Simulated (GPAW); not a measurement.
The system is ZrN.

```
CELL_PARAMETERS angstrom
0.00000 2.30000 2.30000
2.30000 0.00000 2.30000
2.30000 2.30000 0.00000
ATOMIC_POSITIONS crystal
Zr 0.50000 0.50000 0.50000
N 0.00000 0.00000 0.00000
```

| Quantity | Value |
| --- | --- |
| Program | GPAW 26.7.0 |
| Task | relaxation of cell and atoms |
| Functional | revPBE |
| Dispersion | D3(BJ) |
| Potentials or basis | the program's PAW data sets (release 1.2.1) made for this functional |
| Cutoff | 800 eV |
| Basis | pw |
| k mesh | 10 × 10 × 10 |
| Occupations | fermi-dirac, width 0.05 eV |
| Spin | no spin polarisation |

At the start: pressure -10.7 GPa; volume 12.17 Å³/atom.

Task: How do energy, volume and symmetry change on relaxing?

Result: Over 9 steps the energy falls by 16.4 meV/atom and the volume is 11.63 Å³/atom (-4.4 %); space group Fm-3m (No. 225, to 0.05 Å).

Step by step:
| step | energy change (eV) | largest force (eV/Å) | pressure (GPa) | volume (Å³) |
| --- | --- | --- | --- | --- |
| 1 | 0.0000 | 0.0000 | -10.72 | 24.33 |
| 2 | -0.0164 | 0.0000 | -7.94 | 24.04 |
| 3 | -0.0314 | 0.0000 | -2.76 | 23.54 |
| 4 | -0.0280 | 0.0000 | 3.79 | 22.97 |
| 5 | -0.0286 | 0.0000 | 3.50 | 23.00 |
| 6 | -0.0297 | 0.0000 | 2.95 | 23.04 |
| 7 | -0.0309 | 0.0000 | 2.18 | 23.11 |
| 8 | -0.0320 | 0.0000 | 1.25 | 23.18 |
| 9 | -0.0327 | 0.0000 | 0.25 | 23.27 |

Final structure:
```
Zr N
1.0
     0.00000    2.26592    2.26592
     2.26592    0.00000    2.26592
     2.26592    2.26592    0.00000
Zr N
1 1
Cartesian
  2.2659 2.2659 2.2659
  0.0000 0.0000 0.0000
```

Caveat: the real-space grid changes only in steps as the cell moves; pairwise dispersion overbinds metals, which lowers pressure and volume.

The revPBE+D3(BJ) cell relaxation behind this (2 atoms in its input) took 2.5 min (wall time) on one thread of Arm Neoverse V2. The host was shared, so the time is rough.
